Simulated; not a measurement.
# Pa (Fmmm): further runs

One crystal, Pa, is run at these levels: PBE; tasks: single point.

Everything below comes from runs of the program. Logs are shortened: lines on timing, memory, paths and dates and some standing lists are left out, and cuts for length are marked.

## 1. The cell of the first run

It takes space group Fmmm (No. 69, orthorhombic). Conventional cell: a = 3.238 Å, b = 5.440 Å, c = 5.662 Å, α = 90.00°, β = 90.00°, γ = 90.00°. Pa (site symmetry mmm) has 10 Pa at 3.17 to 3.26 Å as nearest neighbours.

## 2. Single point, PBE (strained by -4 %)

input.yaml

```yaml
crystal:
  lattice:
    - [-2.00175, 2.00175, 1.619]
    - [2.00175, -2.00175, 1.619]
    - [1.92325, 1.92325, -1.619]
  atoms:
    - { symbol: Pa, position: [0.0, 0.0, 0.0] }
hamiltonian:
  xc: pbe
  pseudopotentials: { kind: paw }
kpoints:
  mp_grid: { grid: [11, 11, 11] }
scf:
  occupations: { method: fermi_dirac, width: 0.05 }
output:
  forces: true
  stress: true
  eigenvalues: true
```

Potentials or basis: built-in PAW.

Launch:

```console
dft run input.yaml --threads 2 --pin off --max-ram 5632MiB --backend cpu --events-out ev --progress --plain --runs-dir out
```

What it wrote:

```text
Warning: RAYON_NUM_THREADS=2 ignored (pool sized by the plan → 2); use --threads N
band count auto-derived: 16 (N_el = 13.0; filled up to band 7; 11 by the electrons, moments and atoms)
Engine: dft, aarch64-unknown-linux-gnu
Pseudopotentials: kind: paw
Pseudopotential: Pa, paw, valence charge 13, recommended cutoff 420 eV (normal), Pa.paw
Functional definition: PBE
  parameter kappa = 0.804
  parameter beta = 0.06672455060314922
  exchange = pbe_x(kappa = kappa, mu = beta*pi^2/3)
  correlation = pbe_c(beta = beta)
Crystal: 1 atoms, lattice volume = 24.932 Å³
Basis set: ecut = 420 eV, 505 PW (Γ), exchange–correlation on 48×48×48 points (8 copies of the dense FFT grid, shifted against one another)
Bands: 16, of which v1, the nominal top of the filled ones, is band 7 counted from 1 (6 counted from 0)
Symmetry: 8 space group operations
Space group: Fmmm (ITA 69), of the structure as read, at distance tolerance 2.9e-5 Å
k-points: 216 of 1331
Non-local potential: Pa, projectors of the file, l = 0: 3, l = 1: 2, l = 2: 2, l = 3: 3
PAW form: soft (Blöchl's): semilocal exchange-correlation on the pseudo side does not see the compensation charge
PAW one-centre angular grid: Pa, 590 points (default); XC on 64 Gauss nodes
Initial density: superposition of atomic densities (neutral atoms: chi_scale 0, normalization atom), corrected by the library's trained network
Initial wavefunctions: pseudopotential atomic-orbital guess
Functional: x = pbe(κ = 0.804, μ = 0.2195149727645171), c = pbe(β = 0.06672455060314922)
SCF iter   1: F=—  HF=-13647.809382 eV  |F-HF|=—  |Δ(HF+E_count)|=         —  Δρ=1.11e-2  dr2=1.00e-2  ethr=1.77e-3  ⟨swp⟩=6.0  Hψ=19988  notcnv=0  defer=16
preconditioner: auto → none  [metal: Δε(μ)=0.004 eV  Ē_g=13.432 eV  σ=0.050 eV  W_gap=0.02  n_scr=4 (ndim 8)  ℏωp=24.7 eV  f_vac=0.000  D(μ)=2.55/eV (n_scr^D=34)  sad-step TF]
SCF iter   2: F=—  HF=-13647.813553 eV  |F-HF|=—  |Δ(HF+E_count)|=   4.17e-3  Δρ=6.57e-3  dr2=3.99e-3  ethr=7.72e-5  ⟨swp⟩=1.0  Hψ=5195  notcnv=0  defer=27
SCF iter   3: F=—  HF=-13647.815394 eV  |F-HF|=—  |Δ(HF+E_count)|=   1.84e-3  Δρ=4.57e-4  dr2=4.95e-5  ethr=3.07e-5  ⟨swp⟩=2.9  Hψ=5274  notcnv=0  defer=27
SCF iter   4: F=—  HF=-13647.815390 eV  |F-HF|=—  |Δ(HF+E_count)|=   3.52e-6  Δρ=1.66e-4  dr2=6.82e-6  ethr=3.81e-7  ⟨swp⟩=2.6  Hψ=4347  notcnv=0  defer=27
iter 5 did not close the SCF: its close was put off for the readings that it lacked (scf_convergence_deferred on its scf_iter line)
SCF iter   5: F=-13647.815388 eV  HF=-13647.815388 eV  |F-HF|=1.19e-8  |Δ(HF+E_count)|=   2.43e-6  Δρ=2.42e-5  dr2=5.67e-8  ethr=5.25e-8  ⟨swp⟩=2.4  Hψ=4479  notcnv=0  defer=27
SCF iter   6: F=-13647.815388 eV  HF=-13647.815388 eV  |F-HF|=1.34e-9  |Δ(HF+E_count)|=   2.42e-8  Δρ=3.01e-6  dr2=2.04e-9  ethr=4.36e-10  ⟨swp⟩=5.7  Hψ=13579  notcnv=0
SCF 1 converged in 6 iterations: F = -13647.815388 eV  dr2 = 2.04e-9
SCF converged after 6 iterations
Free energy (F): -13647.815388 eV
Harris-Foulkes:  -13647.815388 eV  (|F-HF|=1.34e-9)
Internal energy: -13647.794457 eV  (E = F + TS)
E sigma→0 (E₀):  -13647.804922 eV
Entropy (-TS):   -0.020931 eV (-20.931 meV/atom)
Fermi energy:    20.094116 eV
--- Per-component energies (eV) ---
  E_band       = 62.460359
  E_kinetic    = 251.608089
  E_local      = -285.252682  (includes V_loc(G=0)·N_el)
  E_nonlocal   = 190.118481
  E_hartree    = 93.458236
  E_xc         = -236.473546
  E_vxc        = -180.360927  (∫ρ·V_xc dr)
  E_paw        = -12460.290176  (= ΣΔE_a)
  E_vpaw       = -100.568753  (= ΣTr[D̂ρ^β])
  E_aug_tail   = 0.000004  (compensation charges beyond the density's cutoff)
  E_ewald      = -1200.962861
  E_smearing   = -0.020931  (= −TS)
  E_closure    = 0.000000  (closes the sum)
  Σ components = -13647.815388   (vs F -13647.815388, Δ=0.00e0)
--- Forces (eV/Å), atoms counted from 1 ---
  atom   1  Pa     0.00000000     0.00000000     0.00000000
  max |Σ_I F_I| component: 0.00e0 eV/Å
--- Stress (GPa, compression-positive) ---
        0.300093       1.954101       0.000000
        1.954101       0.300093      -0.000000
        0.000000      -0.000000      -2.809977
  P = ⅓ Tr σ = -0.7366 GPa (-7.366 kbar)
--- Band table (eV; the first three rows and the last of 216) ---
  k-point 0: bands = ["-21.8115", "3.3398", "3.7209", "3.9847", "15.4740", "19.6456", "19.8001", "19.9314", "20.6657", "21.8961", "22.0128", "22.8412", "22.9150", "22.9385", "23.0021", "23.6132"]
  k-point 1: bands = ["-21.7753", "3.2888", "3.3643", "3.9013", "15.9457", "19.4236", "19.7847", "20.2582", "20.6968", "21.8788", "22.0541", "22.1490", "22.8422", "22.9744", "23.4986", "24.1665"]
  k-point 2: bands = ["-21.6766", "2.2738", "3.4304", "3.6844", "16.8164", "19.4041", "19.7457", "20.6940", "20.7891", "21.6524", "21.8655", "22.4109", "22.8389", "23.0282", "23.1952", "25.8112"]
  k-point 215: bands = ["-21.0490", "0.5391", "0.9567", "2.2982", "16.2473", "16.8099", "20.5978", "21.1191", "21.2503", "21.4821", "22.2828", "22.3935", "22.4676", "29.3167", "29.7699", "30.3603"]
```

Wall time 2.6 s (2 threads of Arm Neoverse V1, shared host); peak memory 0.36 GiB.

Results:

```
Free energy            : -13647.8154 eV
Pressure               : -0.7 GPa
Band gap on the k mesh : none (metal or under the smearing width)
```

Caveat: spin-orbit coupling is left out, which moves the levels of the heavy elements.

## 3. Single point, PBE (strained by -2 %)

input.yaml: that of step 2 with these lines changed.

```diff
@@ -2,5 +2,5 @@
   lattice:
-    - [-2.00175, 2.00175, 1.619]
-    - [2.00175, -2.00175, 1.619]
-    - [1.92325, 1.92325, -1.619]
+    - [-1.982125, 1.982125, 1.619]
+    - [1.982125, -1.982125, 1.619]
+    - [1.942875, 1.942875, -1.619]
   atoms:
```

Potentials or basis: built-in PAW.

Launch:

```console
dft run input.yaml --threads 2 --pin off --max-ram 5632MiB --backend cpu --events-out ev --progress --plain --runs-dir out
```

It took 2.7 s on 2 threads of Arm Neoverse V1, shared host; peak memory 0.36 GiB.

It converged, with:

- Free energy: -13647.8199 eV
- Pressure: -0.8 GPa
- Band gap on the k mesh: none (metal or under the smearing width)

Stress tensor (GPa, compression positive):
```
 0.10  0.97  0.00
 0.97  0.10  0.00
 0.00  0.00 -2.71
```

Levels at points of the mesh, in eV from the Fermi level:
```tsv
k point	band 4	band 5	band 6	band 7	band 8	band 9
(0.00, 0.00, 0.00)	-16.12	-4.63	-0.41	-0.33	-0.14	0.57
```

Caveat: spin-orbit coupling is left out, which moves the levels of the heavy elements.
